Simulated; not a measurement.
The system is Fe2O3 (Hematite).

```
Fe O
1.0
     2.51900    1.45435    4.59067
    -2.51900    1.45435    4.59067
     0.00000   -2.90869    4.59067
Fe O
4 6
Cartesian
  0.0000 0.0000 4.8932
  0.0000 0.0000 1.9928
  0.0000 0.0000 8.8788
  0.0000 0.0000 11.7792
  0.7706 -1.5740 8.0337
  -1.7484 0.1197 8.0337
  0.9779 1.4543 8.0337
  -0.7706 1.5740 5.7383
  1.7484 -0.1197 5.7383
  -0.9779 -1.4543 5.7383
```

Base run:

| Quantity | Value |
| --- | --- |
| Program | unnamed code |
| Functional | PBE |
| Potentials or basis | built-in PAW |
| Cutoff | 420 eV (not typed: the program's choice for these potentials) |
| k mesh | 7 × 7 × 7 |
| Occupations | fermi-dirac, width 0.05 eV |
| Spin | collinear spin, ferrimagnetic start |
| Starting moments | [3.0, -1.5, 3.0, -1.5, 0.0, 0.0, 0.0, 0.0, 0.0, 0.0] μB |

Its results: band gap on the k mesh 0.57 eV, indirect (least direct gap 0.59 eV); pressure -1.3 GPa; largest force 0.235 eV/Å.

Task: The run is repeated on the same cell with these changes: spin from collinear spin, ferrimagnetic start to no spin polarisation. What comes out?

Result: Band gap on the k mesh none (metal or under the smearing width); pressure -27.1 GPa; largest force 0.578 eV/Å.

Caveats: odd divisions of the mesh miss points on the zone boundary, where band edges often lie, so the gap on the mesh can be too wide (some runs); semilocal functionals often make such compounds metallic where correlation or magnetic order opens a gap, which also shifts bond lengths (some runs).

A k mesh can miss the band edges.

Time and hardware: of two timed runs behind this (PBE single point; inputs of 10 atoms), the shorter needed 3.9 s of wall time and the longer 23 s, on 4 threads of Intel Xeon Platinum 8259CL (Skylake/Cascade Lake). Launch command: `dft run input.yaml --threads 4 --pin off --max-ram 11264MiB --backend cpu --events-out ev --progress --plain --runs-dir out`. The hosts were shared, so the times are rough. The program was a development build.
